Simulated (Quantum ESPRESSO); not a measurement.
Input of a Quantum ESPRESSO 7.5 run:

pw.in

```
&CONTROL
  calculation = 'vc-relax'
  prefix = 'pwscf'
  outdir = './tmp'
  pseudo_dir = './pseudo'
  tprnfor = .true.
  tstress = .true.
  disk_io = 'low'
  nstep = 40
  forc_conv_thr = 0.0004
  etot_conv_thr = 1d-05
/
&SYSTEM
  ibrav = 0
  celldm(1) = 8
  nat = 4
  ntyp = 2
  ecutwfc = 52
  ecutrho = 414
  nbnd = 18
  occupations = 'smearing'
  smearing = 'fd'
  degauss = 0.00367493
/
&ELECTRONS
  conv_thr = 8d-10
  electron_maxstep = 120
  mixing_beta = 0.5
/
&IONS
  ion_dynamics = 'bfgs'
/
&CELL
  cell_dynamics = 'bfgs'
  press = 0
  press_conv_thr = 0.3
/
ATOMIC_SPECIES
Nb    92.9064 nb_pbesol_v1.uspp.F.UPF
Al    26.9815 al_pbesol_v1.uspp.F.UPF
CELL_PARAMETERS alat
 -0.4528215886860   0.4528215886860   1.0139444465058
  0.4528215886860  -0.4528215886860   1.0139444465058
  0.4528215886860   0.4528215886860  -1.0139444465058
ATOMIC_POSITIONS crystal
Nb     0.0000000000    0.0000000000    0.0000000000
Al     0.2500000000    0.7500000000    0.5000000000
Al     0.7500000000    0.2500000000    0.5000000000
Al     0.5000000000    0.5000000000    0.0000000000
K_POINTS automatic
10 10 10 0 0 0
```

Potentials or basis: GBRV 1.5 PBEsol.

Run with:

```sh
$ OMP_NUM_THREADS=1 mpirun -n 2 pw.x -nk 2 -in pw.in > pw.out
```

(1) Estimate the space group after relaxing (to 0.05 Å).

(2) What does it give for the band gap on the k mesh?

## Answers

(1) I4/mmm (No. 139).

(2) none (metal or under the smearing width).

Cost: the PBEsol cell relaxation behind this (4 atoms in its input) took 4.4 min of wall time on 2 MPI ranks of Arm Neoverse V2. The host was shared, so the time is rough.
